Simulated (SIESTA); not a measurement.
## TiNi under changes of volume

One of the cells (13.340 Å³/atom); the others are scaled copies at fixed shape and fractional positions:

```
Ni Ti
1.0
     2.98807    0.00000    0.00000
     0.00000    2.98807    0.00000
     0.00000    0.00000    2.98807
Ni Ti
1 1
Cartesian
  0.0000 0.0000 0.0000
  1.4940 1.4940 1.4940
```

The cell comes from a database or a generator and needn't be the stable form of this composition.

| Property | Result |
| --- | --- |
| Program | SIESTA 5.4.2 |
| Functional | PBE |
| Potentials or basis | PseudoDojo 0.4 standard (PBE files) |
| Basis | DZP (energy shift 0.002 Ry) |
| Grid cutoff | 800 Ry |
| Energy shift | 0.002 Ry |
| k mesh | 6 × 6 × 6 |
| Occupations | fermi-dirac, width 0.05 eV |
| Spin | collinear spin, ferromagnetic start |
| Starting moments | [1.0, 1.0] μB |

```csv
volume (Å³/atom),energy over the lowest point (meV/atom),pressure (GPa),moment (μB per cell)
12.539,?,?,?
12.806,26.12,10.9,0.55
13.073,11.57,6.8,0.58
13.340,3.02,3.5,0.61
13.606,0.00,0.0,0.64
13.873,2.87,-3.4,0.67
14.140,10.61,-5.8,0.70
```

Task: What does the run at 12.539 Å³/atom give?

Result: Energy over the lowest point 48.45 meV/atom; pressure 16.1 GPa; moment 0.53 μB per cell.

Worked out: A Birch-Murnaghan fit of order 3 (a polynomial in V^(-2/3)) to the other rows has its minimum at 13.61 Å³/atom with B0 = V·E''(V) = 168 GPa (rough, since the energies scatter). It gives 46.92 meV/atom at 12.539 Å³/atom, against the run's 48.45, and -dE/dV = 14.4 GPa, against 16.1. A straight line through the other rows of the moment, of slope 0.112 μB per Å³/atom, extrapolates to 0.52 μB, against the run's 0.53.

Energies are extrapolated to zero smearing.

Caveats: semicore shells carry a single zeta, which can move pressures by several GPa and volumes by a few percent; the basis of atomic orbitals isn't converged, which shifts pressures, moduli and gaps.

Time and hardware: 7 timed runs behind this (PBE single point; inputs of 2 atoms) took 2.9 to 3.9 min of wall time each (median 3.2 min), on one thread of Arm Neoverse V1. Launch command of the longest: `siesta < TiNi.fdf > TiNi.out 2>&1`. The hosts were shared with other jobs.
